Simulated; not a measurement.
Crystal: GdMg.

```xyz
2
Lattice="3.8240 0.0000 0.0000 0.0000 3.8240 0.0000 0.0000 0.0000 3.8240" Properties=species:S:1:pos:R:3 pbc="T T T"
Gd    0.0000    0.0000    0.0000
Mg    1.9120    1.9120    1.9120
```

- Program: an electronic-structure code
- Task: single point
- Functional: PBE
- Potentials or basis: built-in PAW
- Cutoff: 420 eV (not typed: the program's choice for these potentials)
- k mesh: 7 × 7 × 7
- Occupations: fermi-dirac, width 0.05 eV
- Spin: collinear spin, ferromagnetic start
- Starting moments: [7.0, 0.0] μB

On this cell: pressure 0.3 GPa; largest force zero by symmetry; net moment 7.54 μB per cell; site moments Gd +7.18; Mg +0.03 μB; band gap on the k mesh none (metal or under the smearing width).

The same run follows on a disturbed copy (atoms moved at random, drawn with an rms of 0.05 Å):

```
Gd Mg
1.0
     3.82400    0.00000    0.00000
     0.00000    3.82400    0.00000
     0.00000    0.00000    3.82400
Gd Mg
1 1
Direct
  0.01246 0.00409 0.99945
  0.50547 0.49241 0.50626
```

Question: What does the disturbed cell give?

Answer: The energy (extrapolated to zero smearing) moves by +2.8 meV/atom; pressure 0.4 GPa; largest force 0.195 eV/Å; net moment 7.54 μB per cell; site moments Gd +7.17; Mg +0.03 μB; band gap on the k mesh none (metal or under the smearing width).

Forces on the atoms (eV/Å):
```
Gd  -0.090 -0.150  0.087
Mg   0.090  0.150 -0.087
```

Caveats: spin-orbit coupling is left out, which moves the levels of the heavy elements; without U or exact exchange the f levels are misplaced, which can shift volumes.

Of two timed runs behind this (PBE single point; inputs of 2 atoms), the shorter took 6.1 s of wall time and the longer 33 s, on 2 threads of Intel Xeon at 2.7 GHz. Launch command: `dft run input.yaml --threads 2 --pin off --max-ram 5120MiB --backend cpu --events-out ev --progress --plain --runs-dir out`. The hosts were shared with other jobs. The program was a development build.
